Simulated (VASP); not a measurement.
# Cr (P6_3/mmc) in VASP: notebook, part 2 of 2

VASP 6.6.1.

## Step 3: Single point, PBEsol, collinear spin, ferromagnetic start

The input, INCAR:

```
SYSTEM = Cr
ADDGRID = .FALSE.
ALGO = Normal
EDIFF = 1E-6
ENCUT = 400
GGA = PS
ISIF = 2
ISMEAR = 1
ISPIN = 2
LASPH = .TRUE.
LCHARG = .FALSE.
LMAXMIX = 4
LORBIT = 11
LREAL = .FALSE.
LWAVE = .FALSE.
MAGMOM = 3 3
NELM = 100
PREC = Accurate
SIGMA = 0.1
```

The input, KPOINTS:

```
k-points
0
G
  20 20 11
  0 0 0
```

The input, POSCAR:

```
Cr
1.0
    2.7140000000      0.0000000000      0.0000000000
   -1.3570000000      2.3503929459      0.0000000000
    0.0000000000      0.0000000000      4.4100000000
Cr
2
Direct
    0.6666666667      0.3333333333      0.7500000000
    0.3333333333      0.6666666667      0.2500000000
```

Potentials or basis: VASP PAW PBE potentials, release 64 (Cr_pv).

On the command line:

```console
> cat potpaw_PBE.64/Cr_pv/POTCAR > POTCAR
> mpirun -np 1 vasp_std > vasp.out
```

OUTCAR:

```text
SYSTEM = Cr
   EDIFF = 1E-6
   ENCUT = 400
   GGA = PS
   ISIF = 2
   ISMEAR = 1
   ISPIN = 2
   LASPH = .TRUE.
   LORBIT = 11
   LREAL = .FALSE.
   NELM = 100
   PREC = Accurate

 Found    264 irreducible k-points:

 Following reciprocal coordinates:
            Coordinates               Weight
  0.000000  0.000000  0.000000      1.000000
  0.050000 -0.000000  0.000000      6.000000
  0.100000 -0.000000  0.000000      6.000000
  0.150000 -0.000000  0.000000      6.000000
  0.200000 -0.000000  0.000000      6.000000
  0.250000 -0.000000  0.000000      6.000000
   k-points           NKPTS =    264   k-points in BZ     NKDIM =    264   number of bands    NBANDS=     19
   number of dos      NEDOS =    301   number of ions     NIONS =      2
   total plane-waves  NPLWV =   9720
   dimension x,y,z NGX =    18 NGY =   18 NGZ =   30
   dimension x,y,z NGXF=    36 NGYF=   36 NGZF=   60
   ions per type =               2
   NGX,Y,Z   is equivalent  to a cutoff of  11.03, 11.03, 11.31 a.u.
   NGXF,Y,Z  is equivalent  to a cutoff of  22.05, 22.05, 22.62 a.u.
 SYSTEM =  Cr
   PREC   = accura    normal or accurate (medium, high low for compatibility)
   ISTART =      0    job   : 0-new  1-cont  2-samecut
   ICHARG =      2    charge: 1-file 2-atom 10-const
   ISPIN  =      2    spin polarized calculation?
   LNONCOLLINEAR =      F non collinear calculations
   LSORBIT =      F    spin-orbit coupling
   LASPH  =      T    aspherical Exc in radial PAW
   ENCUT  =  400.0 eV  29.40 Ry    5.42 a.u.   4.43  4.43  7.19*2*pi/ulx,y,z
   NELM   =    100;   NELMIN=  2; NELMDL= -5     # of ELM steps
   EDIFF  = 0.1E-05   stopping-criterion for ELM
   LREAL  =      F    real-space projection
   EDIFFG = 0.1E-04   stopping-criterion for IOM
   NSW    =      0    number of steps for IOM
   IBRION =     -1    ionic relax: 0-MD 1-quasi-New 2-CG
   NFREE  =      0    steps in history (QN), initial steepest desc. (CG)
   ISIF   =      2    stress and relaxation
   ISYM   =      2    0-nonsym 1-usesym 2-fastsym
   POTIM  = 0.5000    time-step for ionic-motion
   TEBEG  =    0.0;   TEEND  =   0.0 temperature during run
   PSTRESS=    0.0 pullay stress
   NELECT =      24.0000    total number of electrons
   NUPDOWN=      -1.0000    fix difference up-down
   EMIN   =  10.00;   EMAX   =-10.00  energy-range for DOS
   EFERMI =   0.00;   METHOD = LEGACY
   ISMEAR =     1;   SIGMA  =   0.10  broadening in eV -4-tet -1-fermi 0-gaus
   EFERMI_NEDOS =   21; number of points for ismear=-14 and -15
   IALGO  =     38    algorithm
   IMIX   =      4    mixing-type and parameters
     AMIX     =   0.40;   BMIX     =  1.00
     AMIX_MAG =   1.60;   BMIX_MAG =  1.00
  volume/ion in A,a.u.               =      14.07        94.92
  Fermi-wavevector in a.u.,A,eV,Ry     =   1.552681  2.934142 32.801180  2.410819
  Thomas-Fermi vector in A             =   2.657021
   LORBIT       =     11    0 simple, 1 ext, 2 COOP (PROOUT), +10 PAW based schemes
   GGA     = PS    functional components
   LHFCALC =     F    Hartree Fock is set to
   AEXX    =    0.0000 exact exchange contribution
   IVDW    =     0    specifies the selected vdW correction
   LEPSILON=     F    determine dielectric tensor
   LRPA    =     F    only Hartree local field effects (RPA)
 spin polarized calculation
 Methfessel and Paxton  Order N= 1 SIGMA  =   0.10
  energy-cutoff  :      400.00
  volume of cell :       28.13
 maximum number of plane-waves:       537
 NGX is ok and might be reduce to    18
   NGX =  9   NGY =  9   NGZ = 15

 number of electron      24.0000004 magnetization       1.8415706

 Free energy of the ion-electron system (eV)
  ---------------------------------------------------
  ext. energy  EPLUGINS =         0.00000000
  ---------------------------------------------------
  free energy    TOTEN  =       -18.89930665 eV

  energy without entropy =      -18.89974199  energy(sigma->0) =      -18.89945176

 E-fermi :   8.1441     XC(G=0): -12.6922

 val. band max:        8.1437064917   @ k =   0.3500   0.0500   0.2727
 cond. band min:       8.1444822554   @ k =   0.2500   0.1000   0.4545
 fundamental gap:      0.0007757637
 Fermi energy:         8.1441266877

 spin component 1

 k-point     1 :       0.0000    0.0000    0.0000
  band No.  band energies     occupation
      1     -35.1788      1.00000
      2     -34.8338      1.00000
      3     -34.8338      1.00000
      4     -34.7667      1.00000
      5     -34.7667      1.00000
      6     -34.6887      1.00000
[... 11 lines left out ...]
     18       9.5157     -0.00000
     19      14.9583      0.00000

 k-point     2 :       0.0500   -0.0000    0.0000
  band No.  band energies     occupation
      1     -35.1748      1.00000
      2     -34.8423      1.00000
      3     -34.8365      1.00000
      4     -34.7759      1.00000
      5     -34.7680      1.00000
      6     -34.6902      1.00000
[... 11 lines left out ...]
     18       9.9211     -0.00000
     19      14.9586      0.00000

 k-point     3 :       0.1000   -0.0000    0.0000
  band No.  band energies     occupation
      1     -35.1630      1.00000
      2     -34.8675      1.00000
      3     -34.8447      1.00000
      4     -34.8024      1.00000
      5     -34.7721      1.00000
      6     -34.6947      1.00000
[... 38 lines left out ...]
      1     -35.1193      1.00000
      2     -34.9584      1.00000
      3     -34.8932      1.00000
      4     -34.8724      1.00000
      5     -34.7873      1.00000
      6     -34.7127      1.00000
[... 11 lines left out ...]
     18      12.3728      0.00000
     19      14.9627      0.00000

 k-point     6 :       0.2500   -0.0000    0.0000
  band No.  band energies     occupation
      1     -35.0897      1.00000
      2     -35.0148      1.00000
      3     -34.9485      1.00000
      4     -34.8885      1.00000
      5     -34.7969      1.00000
      6     -34.7264      1.00000
[... 11 lines left out ...]
     18      13.3061      0.00000
     19      14.9752      0.00000

 [... further k-points ...]

 spin component 2

 k-point     1 :       0.0000    0.0000    0.0000
  band No.  band energies     occupation
      1     -34.3928      1.00000
      2     -33.9606      1.00000
      3     -33.9606      1.00000
      4     -33.8922      1.00000
      5     -33.8922      1.00000
      6     -33.8922      1.00000
[... 11 lines left out ...]
     18      10.3775      0.00000
     19      15.9545      0.00000

 k-point     2 :       0.0500   -0.0000    0.0000
  band No.  band energies     occupation
      1     -34.3887      1.00000
      2     -33.9692      1.00000
      3     -33.9633      1.00000
      4     -33.9016      1.00000
      5     -33.8938      1.00000
      6     -33.8936      1.00000
[... 11 lines left out ...]
     18      10.6867      0.00000
     19      15.9542      0.00000

 k-point     3 :       0.1000   -0.0000    0.0000
  band No.  band energies     occupation
      1     -34.3767      1.00000
      2     -33.9950      1.00000
      3     -33.9717      1.00000
      4     -33.9288      1.00000
      5     -33.8983      1.00000
      6     -33.8978      1.00000
[... 38 lines left out ...]
      1     -34.3319      1.00000
      2     -34.0883      1.00000
      3     -34.0218      1.00000
      4     -34.0000      1.00000
      5     -33.9167      1.00000
      6     -33.9132      1.00000
[... 11 lines left out ...]
     18      12.9871      0.00000
     19      15.9800      0.00000

 k-point     6 :       0.2500   -0.0000    0.0000
  band No.  band energies     occupation
      1     -34.3016      1.00000
      2     -34.1460      1.00000
      3     -34.0783      1.00000
      4     -34.0164      1.00000
      5     -33.9306      1.00000
      6     -33.9230      1.00000
[... 11 lines left out ...]
     18      13.8957      0.00000
     19      16.0127      0.00000

 [... further k-points ...]

------------------------ aborting loop because EDIFF is reached ----------------------------------------

  FORCE on cell =-STRESS in cart. coord.  units (eV):
  Direction    XX          YY          ZZ          XY          YZ          ZX
  --------------------------------------------------------------------------------------
  -------------------------------------------------------------------------------------
  Total       -6.0449589     -6.0449589     -5.3327855     -0.0000000     -0.0000000      0.0000000
  in kB     -344.2825647   -344.2825647   -303.7216788     -0.0000000     -0.0000000      0.0000000
  external PRESSURE =    -330.7622694 kB  Pullay stress =       0.0000000 kB

 VOLUME and BASIS-vectors are now :
 -----------------------------------------------------------------------------
  energy-cutoff  :      400.00
  volume of cell :       28.13
      direct lattice vectors                 reciprocal lattice vectors
     2.714000000  0.000000000  0.000000000     0.368459838  0.212730387  0.000000000
    -1.357000000  2.350392946  0.000000000     0.000000000  0.425460773  0.000000000
     0.000000000  0.000000000  4.410000000     0.000000000  0.000000000  0.226757370

 POSITION                                       TOTAL-FORCE (eV/Angst)
 -----------------------------------------------------------------------------------
      1.35700      0.78346      3.30750        -0.000000     -0.000000      0.000000
     -0.00000      1.56693      1.10250         0.000000      0.000000      0.000000
 -----------------------------------------------------------------------------------
    total drift:                               -0.000000      0.000000     -0.000000

  FREE ENERGIE OF THE ION-ELECTRON SYSTEM (eV)
  ---------------------------------------------------
  free  energy   TOTEN  =       -18.8993066452 eV

  energy  without entropy=      -18.8997419865  energy(sigma->0) =      -18.89945176

 total charge

# of ion       s       p       d       tot
------------------------------------------
    1        0.376   6.282   4.054  10.712
    2        0.376   6.282   4.054  10.712
--------------------------------------------------
tot          0.751  12.565   8.108  21.424

 magnetization (x)

# of ion       s       p       d       tot
------------------------------------------
    1        0.001   0.024   0.827   0.852
    2        0.001   0.024   0.827   0.852
--------------------------------------------------
tot          0.002   0.048   1.654   1.703
```

OSZICAR:

```text
N       E                     dE             d eps       ncg     rms          rms(c)
DAV:   1     0.210164421765E+03    0.21016E+03   -0.12831E+04 20232   0.129E+03
DAV:   2    -0.143462780112E+02   -0.22451E+03   -0.21971E+03 20322   0.392E+02
DAV:   3    -0.212234785580E+02   -0.68772E+01   -0.67399E+01 21231   0.824E+01
DAV:   4    -0.213191723486E+02   -0.95694E-01   -0.95591E-01 25501   0.892E+00
DAV:   5    -0.213211615471E+02   -0.19892E-02   -0.19887E-02 22821   0.123E+00    0.193E+01
DAV:   6    -0.186864691942E+02    0.26347E+01   -0.17084E+01 20811   0.447E+01    0.541E+00
DAV:   7    -0.188908641104E+02   -0.20439E+00   -0.70873E-01 21978   0.758E+00    0.284E+00
DAV:   8    -0.189017731697E+02   -0.10909E-01   -0.28642E-02 24190   0.127E+00    0.105E+00
DAV:   9    -0.188982652268E+02    0.35079E-02   -0.10758E-02 23243   0.812E-01    0.339E-01
DAV:  10    -0.188991281910E+02   -0.86296E-03   -0.32586E-03 21813   0.434E-01    0.153E-01
DAV:  11    -0.188992762504E+02   -0.14806E-03   -0.19097E-04 26823   0.125E-01    0.685E-02
DAV:  12    -0.188993077537E+02   -0.31503E-04   -0.36147E-05 22516   0.570E-02    0.271E-02
DAV:  13    -0.188993061036E+02    0.16501E-05   -0.72709E-06 23947   0.249E-02    0.104E-02
DAV:  14    -0.188993066452E+02   -0.54156E-06   -0.12171E-06 13966   0.101E-02
   1 F= -.18899307E+02 E0= -.18899452E+02  d E =0.435341E-03  mag=     1.8391
```

stdout:

```text
POSCAR found type information on POSCAR Cr
 POSCAR found :  1 types and       2 ions
 scaLAPACK will be used
 -----------------------------------------------------------------------------
|                                                                             |
|                                                                             |
|     You enforced a specific xc type in the INCAR file but a different       |
|     I HOPE YOU KNOW WHAT YOU ARE DOING!                                     |
|                                                                             |
 -----------------------------------------------------------------------------

 LDA part: xc-table for (Slater+PW92), standard interpolation
 POSCAR, INCAR and KPOINTS ok, starting setup
 FFT: planning ... GRIDC
 FFT: planning ... GRID_SOFT
 FFT: planning ... GRID
 WAVECAR not read
 entering main loop
```

It took 1.7 min on 1 thread of Intel Xeon Platinum 8488C (Sapphire Rapids), shared host; peak memory 0.24 GiB.

These settings aren't checked as converged: the numbers below hold their error.

Results:

| Item | Value |
| --- | --- |
| Free energy | -18.8993 eV |
| Pressure | -33.1 GPa |
| Band gap on the k mesh | none (metal or under the smearing width) |
| Net moment | 1.84 μB per cell |
| Site moments | Cr +0.85 μB |
| Valence electrons inside the program's atomic spheres | Cr 10.71 |

Caveat: the pressure on the cell as given is tens of GPa; the PAW data sets were made with another functional, which shifts forces and pressure a little.

## Step 4: Single point, PBEsol, collinear spin, ferromagnetic start

INCAR, as its differences from that of step 3:

```diff
@@ -4,3 +4,3 @@
 EDIFF = 1E-6
-ENCUT = 400
+ENCUT = 600
 GGA = PS
```

The input, KPOINTS:

```
k-points
0
G
  17 17 9
  0 0 0
```

POSCAR is that of step 3.

On the command line:

```console
> cat potpaw_PBE.64/Cr_pv/POTCAR > POTCAR
> mpirun -np 1 vasp_std > vasp.out
```

It took 1.8 min on 1 thread of Intel Xeon Platinum 8488C (Sapphire Rapids), shared host; peak memory 0.28 GiB.

The run converged, but some of its settings lie outside the range that counts as converged, so its numbers aren't taken as properties of the crystal.

Results:

* Free energy: -18.8968 eV
* Pressure: -32.0 GPa
* Band gap on the k mesh: none (metal or under the smearing width)
* Net moment: 1.84 μB per cell
* Site moments: Cr +0.85 μB
* Valence electrons inside the program's atomic spheres: Cr 10.71

Caveat: the pressure on the cell as given is tens of GPa; the PAW data sets were made with another functional, which shifts forces and pressure a little.

## Step 5: Single point, PBEsol, collinear spin, ferromagnetic start

INCAR, as its differences from that of step 4:

```diff
@@ -4,3 +4,3 @@
 EDIFF = 1E-6
-ENCUT = 600
+ENCUT = 900
 GGA = PS
```

The input, KPOINTS:

```
k-points
0
G
  15 15 8
  0 0 0
```

POSCAR is that of step 4.

On the command line:

```console
> cat potpaw_PBE.64/Cr_pv/POTCAR > POTCAR
> mpirun -np 1 vasp_std > vasp.out
```

Run time: 3.6 min. Hardware: 1 thread of Intel Xeon Platinum 8488C (Sapphire Rapids), shared host; peak memory 0.37 GiB.

The run converged, but some of its settings lie outside the range that counts as converged, so its numbers aren't taken as properties of the crystal.

Results:

| Quantity | Value |
| --- | --- |
| Free energy | -18.8994 eV |
| Pressure | -31.9 GPa |
| Band gap on the k mesh | none (metal or under the smearing width) |
| Net moment | 1.82 μB per cell |
| Site moments | Cr +0.84 μB |
| Valence electrons inside the program's atomic spheres | Cr 10.71 |

Caveat: the pressure on the cell as given is tens of GPa; the PAW data sets were made with another functional, which shifts forces and pressure a little.

## Step 6: Single point, PBEsol, collinear spin, ferromagnetic start

INCAR, as its differences from that of step 5:

```diff
@@ -4,3 +4,3 @@
 EDIFF = 1E-6
-ENCUT = 900
+ENCUT = 500
 GGA = PS
```

The input, KPOINTS:

```
k-points
0
G
  20 20 11
  0 0 0
```

POSCAR is that of step 5.

Potentials or basis: VASP PAW PBE potentials, release 64 (Cr_pv).

On the command line:

```console
> cat potpaw_PBE.64/Cr_pv/POTCAR > POTCAR
> mpirun -np 1 vasp_std > vasp.out
```

Wall time 2.1 min (1 thread of Intel Xeon Platinum 8488C (Sapphire Rapids), shared host); peak memory 0.29 GiB.

These settings aren't checked as converged: the numbers below hold their error.

What came out:

* Free energy: -18.8969 eV
* Pressure: -32.0 GPa
* Band gap on the k mesh: none (metal or under the smearing width)
* Net moment: 1.84 μB per cell
* Site moments: Cr +0.85 μB
* Valence electrons inside the program's atomic spheres: Cr 10.71

Caveat: the pressure on the cell as given is tens of GPa; the PAW data sets were made with another functional, which shifts forces and pressure a little.

## Step 7: For comparison

An earlier run on the cell as given: functional PBE; potentials or basis VASP PAW PBE potentials, release 64 (Cr_pv); cutoff 520 eV; k mesh 11 × 11 × 6; occupations fermi-dirac, width 0.05 eV; collinear spin, ferromagnetic start; starting moments [3.0, 3.0] μB.

- Pressure: -25.5 GPa
- Band gap on the k mesh: none (metal or under the smearing width)
- Net moment: 1.77 μB per cell
- Site moments: Cr +0.82 μB
- Valence electrons inside the program's atomic spheres: Cr 10.72
